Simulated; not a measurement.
EuO: the effect of functional

The system is EuO.

```xyz
2
Lattice="0.0000 2.6224 2.6224 2.6224 0.0000 2.6224 2.6224 2.6224 0.0000" Properties=species:S:1:pos:R:3 pbc="T T T"
Eu    0.0000    0.0000    0.0000
O     2.6224    2.6224    2.6224
```

The cell isn't the ideal one: volume scaled by 1.06.

Alike in all runs:

| Item | Value |
| --- | --- |
| Program | unnamed code |
| Task | single point |
| Potentials or basis | all-electron LAPW, scalar-relativistic |
| Basis error allowed | 0.001 eV/atom |
| k mesh | 9 × 9 × 9 |
| Occupations | fermi-dirac, width 0.05 eV |
| Spin | collinear spin, ferromagnetic start |
| Starting moments | [7.0, 0.0] μB |

```tsv
functional	cutoff	pressure (GPa)	moment (μB)
LDA	279 eV (chosen from the basis error)	-15.7	6.96
PBEsol	280 eV (chosen from the basis error)	?	?
r2SCAN	279 eV (chosen from the basis error)	-9.2	7.00
```

Task: What does the run with functional PBEsol give?

Result: Pressure -12.3 GPa; moment 6.99 μB.

Caveats: an open f shell can end in a state above the lowest; a cell with one magnetic atom can't hold antiferromagnetic order, which such compounds often take.

Runs at the PBE level aren't shown here.

Wall times with 2 atoms in the input: LDA single point, 5.5 s; PBEsol single point, 5.6 s; r2SCAN single point, 11 s. They ran on 2 threads of AMD EPYC 9R45 (Zen 5). This isn't a like-for-like benchmark. The hosts were shared, and the program was a development build.
